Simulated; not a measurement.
# TiNi: single point with PBEsol

Crystal: TiNi.

```
CELL_PARAMETERS angstrom
2.98807 0.00000 0.00000
0.00000 2.98807 0.00000
0.00000 0.00000 2.98807
ATOMIC_POSITIONS crystal
Ni 0.00000 0.00000 0.00000
Ti 0.50000 0.50000 0.50000
```

The cell comes from a database or a generator and needn't be the stable form of this composition.

- Program: an electronic-structure code
- Task: single point
- Functional: PBEsol
- Potentials or basis: all-electron LAPW, scalar-relativistic
- Cutoff: 279 eV (chosen from the basis error)
- Basis error allowed: 0.001 eV/atom
- k mesh: 9 × 9 × 9
- Occupations: fermi-dirac, width 0.05 eV
- Spin: collinear spin, ferrimagnetic start
- Starting moments: [1.0, -0.5] μB

- Pressure: -3.1 GPa
- Band gap on the k mesh: none (metal or under the smearing width)
- Net moment: 0.00 μB per cell
- Absolute moment: 0.00 μB per cell

Levels at points of the mesh, in eV from the Fermi level:
Spin up:
```
           k point  band 11  band 12  band 13  band 14  band 15  band 16  band 17  band 18  band 19  band 20
(0.00, 0.00, 0.00)    -3.94    -2.02    -2.02    -2.02     0.45     0.45     2.62     2.62     2.62     8.60
```
Spin down:
| k point | band 11 | band 12 | band 13 | band 14 | band 15 | band 16 | band 17 | band 18 | band 19 | band 20 |
| --- | --- | --- | --- | --- | --- | --- | --- | --- | --- | --- |
| (0.00, 0.00, 0.00) | -3.94 | -2.02 | -2.02 | -2.02 | 0.45 | 0.45 | 2.62 | 2.62 | 2.62 | 8.60 |

It took 15 s on 2 threads of Intel(R) Xeon(R) 6975P-C (Granite Rapids), with other jobs on the host, peak memory 0.46 GiB.

Caveat: the starting moments weren't kept.
